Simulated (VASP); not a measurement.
EuO: single point with PBE

Crystal: EuO.

```
CELL_PARAMETERS angstrom
0.00000 2.57195 2.57195
2.57195 0.00000 2.57195
2.57195 2.57195 0.00000
ATOMIC_POSITIONS crystal
Eu 0.00000 0.00000 0.00000
O 0.50000 0.50000 0.50000
```

```
Program             : VASP 6.6.1
Task                : single point
Functional          : PBE
Potentials or basis : VASP PAW PBE potentials, release 64 (Eu, O)
Cutoff              : 500 eV
k mesh              : 9 × 9 × 9
Occupations         : gaussian, width 0.02 eV
Spin                : collinear spin, ferromagnetic start
Starting moments    : [7.0, 0.0] μB
```

```
Pressure                                              : -4.6 GPa
Band gap on the k mesh                                : none (metal or under the smearing width)
Net moment                                            : 6.98 μB per cell
Site moments                                          : Eu +6.60; O -0.10 μB
Valence electrons inside the program's atomic spheres : Eu 14.80; O 4.95
```

Levels at points of the mesh, in eV from the Fermi level:
Spin up:
| k point | band 12 | band 13 | band 14 | band 15 | band 16 | band 17 | band 18 | band 19 |
| --- | --- | --- | --- | --- | --- | --- | --- | --- |
| (0.00, 0.00, 0.00) | -0.23 | -0.23 | 0.07 | 0.07 | 0.07 | 1.61 | 1.61 | 1.61 |
Spin down:
| k point | band 5 | band 6 | band 7 | band 8 | band 9 | band 10 | band 11 | band 12 |
| --- | --- | --- | --- | --- | --- | --- | --- | --- |
| (0.00, 0.00, 0.00) | -17.62 | -3.80 | -3.80 | -3.80 | 0.66 | 2.73 | 2.73 | 2.73 |

Run time: 2.2 min on 1 thread of Intel(R) Xeon(R) Platinum 8488C (Sapphire Rapids), on a shared host, peak memory 0.21 GiB.

The gap isn't set beside the measured one, since this odd mesh misses points on the zone boundary.

Caveat: spin-orbit coupling is left out, which moves the levels of the heavy elements; a cell with one magnetic atom can't hold antiferromagnetic order, which such compounds often take; without U or exact exchange the f levels are misplaced, which can close gaps and shift moments and volumes. The state reached can hang on the start; a lower one may exist.
